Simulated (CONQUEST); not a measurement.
## RbAu under changes of volume

One of the cells (34.410 Å³/atom); the others are scaled copies at fixed shape and fractional positions:

```
Au Rb
1.0
     4.09800    0.00000    0.00000
     0.00000    4.09800    0.00000
     0.00000    0.00000    4.09800
Au Rb
1 1
Cartesian
  0.0000 0.0000 0.0000
  2.0490 2.0490 2.0490
```

* Program: CONQUEST 1.3
* Functional: PBEsol
* Potentials or basis: PseudoDojo NC PBEsol, DZP, grid of 40 × 40 × 40 points
* k mesh: 7 × 7 × 7
* Occupations: fermi-dirac, width 0.05 eV
* Spin: no spin polarisation

```csv
volume (Å³/atom),energy over the lowest point (meV/atom),pressure (GPa),gap on the mesh (eV)
32.345,0.00,0.3,0.98
33.034,0.46,-0.3,1.00
33.722,1.86,-0.3,1.01
34.410,4.06,-0.6,1.02
35.098,7.31,-1.0,1.04
35.786,?,?,?
36.475,18.17,-1.4,1.07
```

Question: What does the run at 35.786 Å³/atom give?

Answer: Energy over the lowest point 12.49 meV/atom; pressure -1.3 GPa; gap on the mesh 1.05 eV.

Worked out: A Birch-Murnaghan fit of order 3 (a polynomial in V^(-2/3)) to the other rows has no minimum within the range. It gives 12.04 meV/atom at 35.786 Å³/atom, against the run's 12.49, and -dE/dV = -1.3 GPa, against -1.3. A straight line through the other rows of the gap, of slope 0.727 eV per unit of ln V, gives 1.05 eV, against the run's 1.05.

Energies are extrapolated to zero smearing.

Caveats: spin-orbit coupling is left out, which moves the levels of the heavy elements; an odd mesh through Γ misses points on the zone boundary, where band edges often lie; the basis of atomic orbitals isn't converged, which shifts pressures, moduli and gaps.

Cost: 7 timed runs behind this (PBEsol equation of state) took 63 to 83 s of wall time each (median 69 s), on one thread of Intel Xeon Platinum 8488C (Sapphire Rapids). Launch command: `OMP_NUM_THREADS=1 Conquest`. The hosts were shared, so the times are rough.
